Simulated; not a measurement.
## KBiS2 (NaFeO2-type structure)

**What was measured.** A measured cell of trigonal KBiS2 (space group R-3m) at 293 K, from the Crystallography Open Database (2020, doi:10.1039/d0sc04562d), has a, c = 4.129, 22.090 Å and 27.18 Å³/atom.

Level of theory: DFT, PBEsol, scalar-relativistic, no spin polarisation; plane waves to 420 eV with PAW datasets, Γ-centred 10×10×10 mesh, 0.05 eV Gaussian smearing. The datasets are the program's generated set soft_2.

```xyz
4
Lattice="2.0446 1.1804 7.3382 -2.0446 1.1804 7.3382 0.0000 -2.3609 7.3382" Properties=species:S:1:pos:R:3 pbc="T T T"
K     0.0000    0.0000   11.0074
Bi    0.0000    0.0000    0.0000
S     0.0000    0.0000    5.7715
S     0.0000    0.0000   16.2432
```

The start was a prototype's sites filled with these elements; the Crystallography Open Database holds the compound in this structure.

The cell above was scaled in volume, and shape and atoms were relaxed at each volume within its symmetry. Energies are counted from the cell above.

Cell and atoms are those of this level's equilibrium.

| V (Å³/atom) | ΔE (meV/atom) | P (GPa) | gap on the mesh (eV) |
| --- | --- | --- | --- |
| 25.50 | ? | ? | ? |
| 26.04 | 1.5 | 0.9 | 1.44 |
| 26.57 | 0.0 | 0.0 | 1.41 |
| 27.10 | 1.3 | -0.8 | 1.39 |
| 27.63 | 5.1 | -1.5 | 1.36 |

**Question.** Fill in the withheld row.

**Answer.** ΔE (meV/atom): 6.0, P (GPa): 1.9, gap on the mesh (eV): 1.47.

**Question.** What do the points give for the equilibrium volume, the bulk modulus and its pressure derivative (third-order Birch–Murnaghan)?

**Answer.** V0 = 26.57 Å³/atom, B0 = 42 GPa, B0′ = 4.8.

B0·V0 = 41.7 GPa × 26.57 Å³ = 6.92 eV/atom sets the scale: near the minimum ΔE ≈ ½ B0 V0 x², with x = V/V0 − 1, and a pressure of 0.4 GPa squeezes the volume by about 1 %. At the ends of the curve: x = −4.0 % predicts 5.6 meV/atom and the run gives 6.0; x = +4.0 % predicts 5.5 meV/atom and the run gives 5.1. The curve is steeper than the parabola on the compressed side and flatter on the expanded side: the bulk modulus rises with pressure.

**Comparison.** The computed cell (4.089, 22.015 Å, 26.57 Å³/atom) differs from the database's by −2.2 % in volume, about −0.8 % in length. PBEsol was built to cure PBE's overestimate of volumes, and the static lattice lacks thermal expansion. Spin–orbit coupling, left out, also moves the volume of such heavy elements' compounds.

Kohn–Sham gaps of semilocal functionals lie under measured ones, often by a third or more. Spin–orbit coupling, which matters for such heavy elements, is left out.

Wall time of the runs with 4 atoms in the input, where recorded: PBEsol fixed-volume relaxation (4 runs), 29 to 36 s each; PBEsol single point, 37 s. They ran on 4 threads of Arm Neoverse N1. Launch command: `dft run input.yaml --threads 4 --pin off --max-ram 4096MiB --backend cpu --events-out ev --progress --plain --runs-dir out`. The times give a sense of scale, and aren't a controlled comparison. The hosts were shared, so the times are rough. The program was a development build.
